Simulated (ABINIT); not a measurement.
## ZrO2: band structure with PBEsol

ZrO2:

```xyz
3
Lattice="0.0000 2.5451 2.5451 2.5451 0.0000 2.5451 2.5451 2.5451 0.0000" Properties=species:S:1:pos:R:3 pbc="T T T"
Zr    0.0000    0.0000    0.0000
O     3.8176    3.8176    3.8176
O     1.2725    1.2725    1.2725
```

Measurements of this composition are mostly on another form, of space group No. 14.

- Program: ABINIT 10.8.3 (patched build)
- Task: band structure
- Functional: PBEsol
- Potentials or basis: JTH PAW PBE v2.0
- Cutoff: 626 eV
- k mesh: 9 × 9 × 9
- Occupations: fermi-dirac, width 0.05 eV
- Spin: no spin polarisation
- Fine-grid cutoff: 1224.51 eV

```
Pressure                                              : -4.3 GPa
Band gap on the k mesh                                : 3.33 eV, indirect (least direct gap 3.82 eV)
Band gap along the path                               : 3.28 eV, indirect (least direct gap 3.70 eV)
Valence electrons inside the program's atomic spheres : Zr 8.86; O 4.61
```

Levels at the corners of the path, in eV from the valence-band top:
| point | band 9 | band 10 | band 11 | band 12 | band 13 | band 14 | band 15 | band 16 |
| --- | --- | --- | --- | --- | --- | --- | --- | --- |
| Γ | -5.28 | -0.54 | -0.54 | -0.54 | 3.28 | 3.28 | 6.36 | 9.40 |
| X | -3.18 | -1.52 | -1.52 | 0.00 | 3.70 | 4.70 | 5.82 | 7.28 |
| W | -2.40 | -2.40 | -1.39 | -0.20 | 4.38 | 4.54 | 6.28 | 6.28 |
| K | -3.11 | -2.23 | -1.22 | -0.34 | 3.95 | 4.71 | 6.15 | 6.70 |
| Γ | -5.28 | -0.54 | -0.54 | -0.54 | 3.28 | 3.28 | 6.36 | 9.40 |
| L | -2.57 | -2.51 | -1.66 | -1.66 | 3.94 | 3.94 | 6.08 | 8.48 |
| U | -3.11 | -2.23 | -1.22 | -0.34 | 3.95 | 4.71 | 6.15 | 6.70 |
| W | -2.40 | -2.40 | -1.39 | -0.20 | 4.38 | 4.54 | 6.28 | 6.28 |
| L | -2.57 | -2.51 | -1.66 | -1.66 | 3.94 | 3.94 | 6.08 | 8.48 |
| K | -3.11 | -2.23 | -1.22 | -0.34 | 3.95 | 4.71 | 6.15 | 6.70 |

Wall time 55 s on 1 thread of Arm Neoverse V2 (shared host), peak memory 0.14 GiB.

Caveat: the PAW data sets were made with another functional, which shifts forces and pressure a little. A hybrid or GW would open this gap; PBEsol tends to underestimate it.
